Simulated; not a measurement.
The system is LuNiC2.

```
Lu Ni C
1.0
     3.44770    0.00000    0.00000
     0.00000    2.22836    2.95700
     0.00000   -2.22836    2.95700
Lu Ni C
1 1 2
Direct
  0.00000 0.99823 0.99823
  0.50000 0.38891 0.38891
  0.50000 0.54479 0.85307
  0.50000 0.85307 0.54479
```

The cell is a database's computed one.

Alike in all runs: program unnamed; functional PBEsol; potentials or basis built-in PAW; cutoff 420 eV (not typed: the program's choice for these potentials); k mesh 7 × 6 × 6; occupations fermi-dirac, width 0.05 eV.

The same cell was started in several ways:

```csv
start,free energy over the lowest (meV/atom),net moment (μB),site or absolute moments (μB),gap
"collinear spin, ferromagnetic start of up to 1 μB; fixed moment 1",100.2,1.00,Lu +0.12; Ni +0.37; C +0.04,-
"collinear spin, ferromagnetic start of up to 0.8 μB; fixed moment 0.8",63.0,0.80,Lu +0.10; Ni +0.29; C +0.03,-
"collinear spin, ferromagnetic start of up to 0.2 μB; fixed moment 0.2",4.9,0.20,Lu +0.03; Ni +0.08; C +0.01,-
"collinear spin, program default start; fixed moment 0",0.0,0.00,-,-
"collinear spin, ferromagnetic start of up to 0.5 μB; fixed moment 0.5",25.6,0.50,Lu +0.06; Ni +0.19; C +0.02,-
"collinear spin, ferromagnetic start of up to 1.2 μB; fixed moment 1.2",144.7,1.20,Lu +0.14; Ni +0.46; C +0.05,-
"collinear spin, ferromagnetic start of up to 1.5 μB; fixed moment 1.5",225.4,1.50,Lu +0.17; Ni +0.59; C +0.07,-
"collinear spin, ferromagnetic start of up to 2 μB; fixed moment 2",386.5,2.00,Lu +0.20; Ni +0.79; C +0.10,-
```

All polarised runs hold their moment fixed, so the table maps the energy against it. A still lower state may exist.

Caveats: spin-orbit coupling is left out, which moves the levels of the heavy elements; the total moment is fixed, so each spin has its own Fermi level; forces of over 1 eV/Å show positions far from the minimum, so gaps and moduli don't describe the material at rest (some runs).

Time and hardware: 8 timed runs behind this (PBEsol single point; inputs of 4 atoms) took 2.2 to 5.7 s of wall time each (median 5.1 s), on 2 threads of AMD EPYC 9R45 (Zen 5). Launch command: `dft run input.yaml --threads 2 --pin off --max-ram 5632MiB --backend cpu --events-out ev --progress --plain --runs-dir out`. The hosts were shared with other jobs. The program was a development build.
